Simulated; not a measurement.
Here is a calculation.

input.yaml

```yaml
crystal:
  lattice:
    - [2.968005807, 1.7135789516, 4.2089372732]
    - [-2.968005807, 1.7135789516, 4.2089372732]
    - [0.0, -3.4271579032, 4.2089372732]
  atoms:
    - { symbol: Bi, position: [0.019765, 0.019765, 0.019765] }
    - { symbol: Fe, position: [0.274474, 0.274474, 0.274474], spin: 3.0 }
    - { symbol: O, position: [0.605199, 0.210915, 0.003646] }
    - { symbol: O, position: [0.003646, 0.605199, 0.210915] }
    - { symbol: O, position: [0.210915, 0.003646, 0.605199] }
hamiltonian:
  xc: pbe
  pseudopotentials: { kind: paw }
magnetization:
  spin_polarized: true
kpoints:
  mp_grid: { grid: [6, 6, 6] }
scf:
  occupations: { method: fermi_dirac, width: 0.05 }
phonons:
  method: dfpt
```

Potentials or basis: built-in PAW.

Command:

```sh
$ dft run input.yaml --threads 2 --pin off --max-ram 5632MiB --backend cpu --events-out ev --progress --plain --runs-dir out
```

Question: What does it give for the highest phonon frequency at Γ, LO-TO splitting left out?

Answer: 640 cm⁻¹.

Question: What does it give for the net moment?

Answer: 4.91 μB per cell.

Question: What does it give for the absolute moment?

Answer: 4.92 μB per cell.

Phonon frequencies in cm⁻¹ (negative: imaginary):
```csv
q point,frequencies
"(0.000, 0.000, 0.000)",0 0 0 70 70 88 150 187 187 349 380 380 612 612 640
```

Caveat: a cell with one magnetic atom can't hold antiferromagnetic order, which such compounds often take.
